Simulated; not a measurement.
**Debugging a calculation of Te₂Mo**

Someone meant to compute Te₂Mo with LDA, plane waves and PAW and wrote this input.

```yaml
crystal:
  lattice:
    - [6.3616090156, 0.0, 0.0]
    - [0.0, 3.48040306, 0.0]
    - [-0.0857412231, 0.0, 36.1758904685]
  atoms:
    - { symbol: Te, position: [0.07915213, 0.75, 0.44347268] }
    - { symbol: Te, position: [0.92084787, 0.25, 0.55652732] }
    - { symbol: Te, position: [0.5707489, 0.25, 0.45929642] }
    - { symbol: Te, position: [0.4292511, 0.75, 0.54070358] }
    - { symbol: Mo, position: [0.81865244, 0.75, 0.50253463] }
    - { symbol: Mo, position: [0.18134756, 0.25, 0.49746537] }
basis:
  ecutwfc: 420
kpoints:
  mp_grid: { grid: [6, 10, 1] }
hamiltonian:
  xc: lda
scf:
  occupations: { method: gaussian, width: 0.1 }
  max_iter: 2
  convergence: { accept_max_iter: true }
  initial_density: { chi_scale: 0, normalization: atom }
output:
  forces: true
  stress: true
  eigenvalues: true
```

Command:

```bash
dft run input.yaml --threads 1 --pin off --max-ram 2560MiB --backend cpu --events-out ev --progress --plain --runs-dir out
```

From the log (HF is the Harris–Foulkes energy, dr2 the density residual in eV):

```text
Warning: output.stress: scf.convergence.accept_max_iter lets an SCF close with its threshold on dr2 unmet. What such a close leaves in the stress no threshold then bounds, and a free energy that looks settled does not show it. To mend it, remove scf.convergence.accept_max_iter
Pseudopotential: Te, paw, valence charge 16, recommended cutoff 420 eV (normal)
Pseudopotential: Mo, paw, valence charge 14, recommended cutoff 420 eV (normal)
Crystal: 6 atoms, lattice volume = 800.969 Å³
Basis set: ecut = 420 eV, 15635 PW (Γ)
Bands: 56, of which v1, the nominal top of the filled ones, is band 46 counted from 1 (45 counted from 0)
Symmetry: 4 space group operations
Space group: P21/m (ITA 11), of the structure as read, at distance tolerance 9.3e-5 Å
k-points: 24 of 60
PAW frozen core: Te, regenerated for the run's functional, and the local potential with it (the file was generated under x = pbe(κ = 0.804, μ = 0.2195), c = pbe(β = 0.0667))
PAW frozen core: Mo, regenerated for the run's functional, and the local potential with it (the file was generated under x = pbe(κ = 0.804, μ = 0.2195), c = pbe(β = 0.0667))
Initial density: superposition of atomic densities
SCF iter   1: HF=-36997.356293 eV  Δρ=2.25e-2  dr2=5.05e0
SCF iter   2: F=-36990.057454 eV  HF=-36997.603747 eV  Δρ=2.55e-2  dr2=8.27e0
stopped at the declared iteration budget: scf.max_iter = 2 spent with dr2 = 8.3e0 eV against the standard gate 1.0e-7 eV (scf.convergence.accept_max_iter; the run is reported unconverged — every observable carries the unconverged density's error)
SCF 1 stopped at its iteration budget after 2 iterations (unconverged): F = -36990.057454 eV  dr2 = 8.27e0
SCF stopped at the declared iteration budget after 2 iterations (unconverged)
Free energy (F): -36990.057454 eV
E sigma→0 (E₀):  -36990.054307 eV
Entropy (-TS):   -0.006296 eV (-1.049 meV/atom)
Fermi energy:    -1.205075 eV
--- Forces (eV/Å), atoms counted from 1 ---
  atom   1  Te     0.00595870     0.00000000     1.24023860
  atom   2  Te    -0.00595870     0.00000000    -1.24023860
  atom   3  Te    -0.04081100     0.00000000     1.07045949
  atom   4  Te     0.04081100     0.00000000    -1.07045949
  atom   5  Mo    -0.04191628     0.00000000    -0.02999447
  atom   6  Mo     0.04191628     0.00000000     0.02999447
--- Stress (GPa, compression-positive) ---
       -0.810767       0.000000      -0.077694
        0.000000      -1.385967       0.000000
       -0.077700       0.000000      -0.819434
  P = ⅓ Tr σ = -1.0054 GPa (-10.054 kbar)
```

**Question.** What is wrong, and how is it cured?

**Answer.** The fault is an unconverged density accepted at the iteration limit. The numbers come from a density that isn't self-consistent. The cure is a higher limit and no acceptance.

Fix (which also takes the starting density of the reference run):

```diff
 scf:
-  max_iter: 2
-  convergence: { accept_max_iter: true }
-  initial_density: { chi_scale: 0, normalization: atom }
```

The mended run converges, with a pressure of -0.89 GPa, a largest force of 0.479 eV/Å.

Time of the mended run: 86 s on 1 thread of Intel(R) Xeon(R) Processor @ 2.70GHz, on a shared host, peak memory 1.1 GiB.